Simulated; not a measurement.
From the elastic tensor of ScPd3 to moduli and sound speeds

Level of theory: DFT PBEsol, scalar-relativistic, plane waves, PAW. Cutoff 420 eV, 10×10×10 k-points (Γ-centred), Fermi-Dirac smearing of 0.15 eV. No spin polarisation.

It takes space group Pm-3m (No. 221, cubic). Conventional cell: a = 3.943 Å, b = 3.943 Å, c = 3.943 Å, α = 90.00°, β = 90.00°, γ = 90.00°. Around Sc (site symmetry m-3m) lie 12 Pd at 2.79 Å. Pd (site symmetry 4/mmm) has 4 Sc at 2.79 Å and 8 Pd at 2.79 Å as nearest neighbours.

In a metal, frequencies and elastic constants depend on the k mesh and the smearing, soft modes and shear constants most.

Relaxed-ion constants (GPa, on the Cartesian axes of the calculation):
C11 = 227.6, C12 = 138.9, C13 = 138.9, C22 = 227.6, C23 = 138.9, C33 = 227.6, C44 = 97.4, C55 = 97.4, C66 = 97.4 GPa; the others vanish.

Density 9.865 g/cm³; 4 atoms in 61.31 Å³.

The values that follow are for a polycrystal of randomly turned grains, by Hill's mean where one number stands.

With S = C⁻¹: B_V = (C11+C22+C33+2(C12+C13+C23))/9, G_V = (C11+C22+C33−C12−C13−C23+3(C44+C55+C66))/15, 1/B_R = S11+S22+S33+2(S12+S13+S23), 15/G_R = 4(S11+S22+S33−S12−S13−S23)+3(S44+S55+S66); Hill is their mean. Then v_l = √((B+4G/3)/ρ), v_t = √(G/ρ), v_m = [(2/v_t³+1/v_l³)/3]^(−1/3) and Θ = (ħ/k_B)·v_m·(6π²n/V)^(1/3) for n atoms in the volume V; E = 9BG/(3B+G), ν = (3B−2G)/(2(3B+G)) and A^U = 5G_V/G_R + B_V/B_R − 6.

```
Bulk modulus, Voigt / Reuss / Hill          : 168.5 / 168.5 / 168.5 GPa
Shear modulus, Voigt / Reuss / Hill         : 76.2 / 65.9 / 71.1 GPa
Young's modulus                             : 187 GPa
Poisson ratio                               : 0.315
Pugh ratio B/G                              : 2.37 (over 1.75, the rule of thumb for ductile)
Universal anisotropy index                  : 0.78
Longitudinal and transverse sound speeds    : 5165 and 2684 m/s
Debye temperature from the mean sound speed : 360 K
```

Cost: 1 run of about 1.6 core-minutes, on Arm Neoverse V1 (shared hosts).